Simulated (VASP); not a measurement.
FeAgO2, 8 atoms in the cell. It takes space group P6_3/mmc (No. 194, hexagonal). The conventional cell has a = 3.039 Å, b = 3.039 Å, c = 12.395 Å, α = 90.00°, β = 90.00°, γ = 120.00°. Ag (site symmetry -6m2) has 2 O at 2.07 Å as nearest neighbours. Around Fe (site symmetry -3m) lie 6 O at 2.04 Å. O (site symmetry 3m) is surrounded by 3 Fe at 2.04 Å and 1 Ag at 2.07 Å. 

```yaml
Program: VASP 6.6.1
Task: single point
Functional: PBE
Potentials_or_basis: VASP PAW PBE potentials, release 64 (Ag_GW, Fe_GW, O_GW)
Cutoff: 550 eV
k_mesh: 10 × 10 × 3
Occupations: gaussian, width 0.1 eV
Spin: collinear spin, ferromagnetic start
Starting_moments: "[0.0, 0.0, 3.0, 3.0, 0.0, 0.0, 0.0, 0.0] μB"
Further_INCAR_settings: ALGO = Normal; EDIFF = 1e-07
```

Potentials or basis: VASP PAW PBE potentials, release 64 (Ag_GW, Fe_GW, O_GW).

Run with:

```sh
$ cat potpaw_PBE.64/Ag_GW/POTCAR potpaw_PBE.64/Fe_GW/POTCAR potpaw_PBE.64/O_GW/POTCAR > POTCAR
$ mpirun -np 1 vasp_std > vasp.out
```

Hardware: 1 thread of Intel(R) Xeon(R) Platinum 8259CL CPU @ 2.50GHz (Skylake/Cascade Lake), with other jobs on the host.

Problem. Estimate the wall time of this run.

Solution. Run time: 7.4 min on 1 thread of Intel(R) Xeon(R) Platinum 8259CL CPU @ 2.50GHz (Skylake/Cascade Lake), with other jobs on the host, peak memory 0.4 GiB. Counts: scf iterations 25, k points 28.
